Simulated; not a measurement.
# BaCo2As2 (I4/mmm): equation of state

One table from this session's results is given with a row withheld; the runs are named, their logs left out.

Computed with an electronic-structure code (DFT LDA, scalar-relativistic, plane waves, PAW, unless a step's input says otherwise).

**Starting point**

The structure is tetragonal, space group I4/mmm (No. 139). Conventional cell: a = 3.770 Å, b = 3.770 Å, c = 12.735 Å, α = 90.00°, β = 90.00°, γ = 90.00°. Ba (site symmetry 4/mmm) has 8 As at 3.28 Å and 8 Co at 3.70 Å and 4 Ba at 3.77 Å as nearest neighbours. Co (site symmetry -4m2) is surrounded by 4 As at 2.27 Å. As (site symmetry 4mm) has 4 Co at 2.27 Å and 4 Ba at 3.28 Å as nearest neighbours.

Coordinates:

```
CELL_PARAMETERS angstrom
-1.88503 1.88503 6.36755
1.88503 -1.88503 6.36755
1.88503 1.88503 -6.36755
ATOMIC_POSITIONS crystal
Ba 0.00000 0.00000 0.00000
Co 0.75000 0.25000 0.50000
Co 0.25000 0.75000 0.50000
As 0.64999 0.64999 0.00000
As 0.35001 0.35001 0.00000
```

This cell comes from an earlier session at LDA: 18.101 Å³/atom at 0.00 GPa, on a 14×14×14 mesh.

Volume factors to run: 0.980, 1.020, 0.960, 1.040.

Set-up of the first run:

The input, input.yaml:

```yaml
crystal:
  lattice:
    - [-1.8723748151, 1.8723748151, 6.3248106936]
    - [1.8723748151, -1.8723748151, 6.3248106936]
    - [1.8723748151, 1.8723748151, -6.3248106936]
  atoms:
    - { symbol: Ba, position: [0.0, 0.0, 0.0] }
    - { symbol: Co, position: [0.75, 0.25, 0.5] }
    - { symbol: Co, position: [0.25, 0.75, 0.5] }
    - { symbol: As, position: [0.6499872198, 0.6499872198, 0.0] }
    - { symbol: As, position: [0.3500127802, 0.3500127802, 0.0] }
basis:
  ecutwfc: 420
  ecutrho_ratio: 4
kpoints:
  mp_grid: { grid: [14, 14, 14] }
hamiltonian:
  xc: lda
scf:
  occupations: { method: gaussian, width: 0.05 }
output:
  forces: true
  stress: true
  eigenvalues: true
relax:
  f_tol: 0.01
  max_steps: 40
  cell: { stress_tol: 0.1, fix: [volume] }
```

Run with:

```bash
> dft run input.yaml --threads 4 --pin off --max-ram 10240MiB --backend cpu --events-out ev --progress --plain --runs-dir out
```

Among the steps run: At 0.980 of the relaxed volume; Volume × 1.020; Scaling the volume by 0.960; Scaling the volume by 1.040.

One table of the session follows, with a row left open; its other results are not shown here.

It belongs to the step «The fit». 

```
volume (Å³/atom)  energy (meV/atom)  pressure (GPa)
          17.377               8.96            4.14
          17.739                  ?               ?
          18.101               0.00            0.00
          18.463               2.03           -1.73
          18.825               7.78           -3.27
```

Q: Estimate the row for volume (Å³/atom) = 17.739 from the others.

Worked estimate for «energy (meV/atom)». A straight line through the neighbours (17.377, 8.96) and (18.101, 0.00) gives 8.96 + (0.00 − 8.96) × (17.739 − 17.377) / (18.101 − 17.377) = 4.48; a parabola fitted to 3 rows on both sides gives 2.31.

As computed: energy (meV/atom): 2.14; pressure (GPa): 1.96. In «energy (meV/atom)» the line misses by +2.34 and the parabola by +0.17.

Wall times with 5 atoms in the input, where recorded: LDA fixed-volume relaxation (4 runs), 65 to 76 s each; LDA single point, 91 s. They ran on 4 threads of Arm Neoverse V1. This isn't a like-for-like benchmark. The hosts were shared, and the program was a development build.
